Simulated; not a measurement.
Zone-centre phonons of TiH₂: input and output

Computed with an electronic-structure code, DFT LDA, scalar-relativistic, plane waves, PAW.

Launched with:
```bash
dft run input.yaml --threads 1 --pin off --max-ram 3072MiB --backend cpu --events-out ev --progress --plain --runs-dir out
```

Input (bare energies are in eV):
```yaml
crystal:
  lattice:
    - [-1.5364598499, 1.5364598499, 2.1728036679]
    - [1.5364598499, -1.5364598499, 2.1728036679]
    - [1.5364598499, 1.5364598499, -2.1728036679]
  atoms:
    - { symbol: Ti, position: [0.0, 0.0, 0.0] }
    - { symbol: H, position: [0.75, 0.25, 0.5] }
    - { symbol: H, position: [0.25, 0.75, 0.5] }
basis:
  ecutwfc: 420
kpoints:
  mp_grid: { grid: [18, 18, 18] }
hamiltonian:
  xc: lda
scf:
  occupations: { method: fermi_dirac, width: 0.15 }
output:
  eigenvalues: true
phonons:
  method: dfpt
  eigenvectors: true
```

Results section of the output:
```
--- Phonons (Γ-DFPT): 4 representative perturbations + reference, on 865 of 5832 k-points (Σ response iterations 14) ---
  k mesh reduced under 4 symmetry operations, with k and −k counted as one. Each operation leaves every solved displacement unchanged or reverses it
  ASR residual: 2.187e-3 → 0.000e0 eV/Å²; symmetrization residual: 1.760e-7 eV/Å²
  ASR residual per site (eV/Å²): 2.19e-3 9.49e-6 9.49e-6
  Γ frequencies (cm⁻¹): 0.00 0.00 0.00 1185.94 1185.94 1185.96 1338.64 1338.64 1338.66
  non-analytic LO–TO correction: not included (Born effective charges unavailable; polar crystals: no LO–TO splitting at Γ)
```

It took 74 s on 1 thread of Arm Neoverse V2 (shared host), peak memory 0.87 GiB.

In a metal, frequencies and elastic constants depend on the k mesh and the smearing, soft modes and shear constants most.